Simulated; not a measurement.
**Calculated electric field gradients for SnS**

The cell is a structure deposited in the COD whose atoms were relaxed with PBE, the cell held.

Space group Pnma (No. 62); a = 11.2000, b = 3.9870, c = 4.3340 Å.

```
site  Wyckoff  site symmetry       x       y       z
  Sn       4c            .m.  0.1191  0.2500  0.1173
   S       4c            .m.  0.8528  0.2500  0.4766
```

One atom of each set is listed.

Method: Kohn–Sham DFT, PBE, plane waves and PAW (field gradients read without the response of the frozen cores, which leaves them typically 4 to 6 % off), scalar-relativistic, 420 eV cutoff, Γ-centred 3×7×7 k-points, Fermi–Dirac smearing 0.02 eV.

V_zz is the principal component of the electric field gradient with the largest magnitude, η = (V_xx − V_yy)/V_zz and C_Q = eQV_zz/h.

³³S: I = 3/2, Q = -69.40 mb. Quadrupole moments are those of Pyykkö's year-2017 table.

**Question.** Which values are expected at the nuclei?

**Answer.** 

| site | atoms | first shell | V_zz (10²¹ V/m²) | η | C_Q (MHz) |
| --- | --- | --- | --- | --- | --- |
| Sn | 4 | 3 S at 2.65–2.68 Å; also 2 S at 3.27 Å | -10.48 | 0.34 | – |
| S | 4 | 3 Sn at 2.65–2.68 Å; also 2 Sn at 3.27 Å | -3.03 | 0.00 | 5.09 |

Sn has no stable isotope with a ground-state quadrupole moment in the table, so no C_Q is given.

Without spin–orbit coupling (the program notes it for Sn) the gradients can shift by some per cent, and by up to a factor of two, as the program warns.

The relaxation (4 steps) took 32 s of wall time (32 s of CPU time) and 0.59 GiB at its peak, on 1 thread of Intel Xeon 6975P-C (Granite Rapids) (x86_64; 8 cores open to the job, memory cap 3.0 GiB, no GPU), a shared host with a load of 0.6 a core.
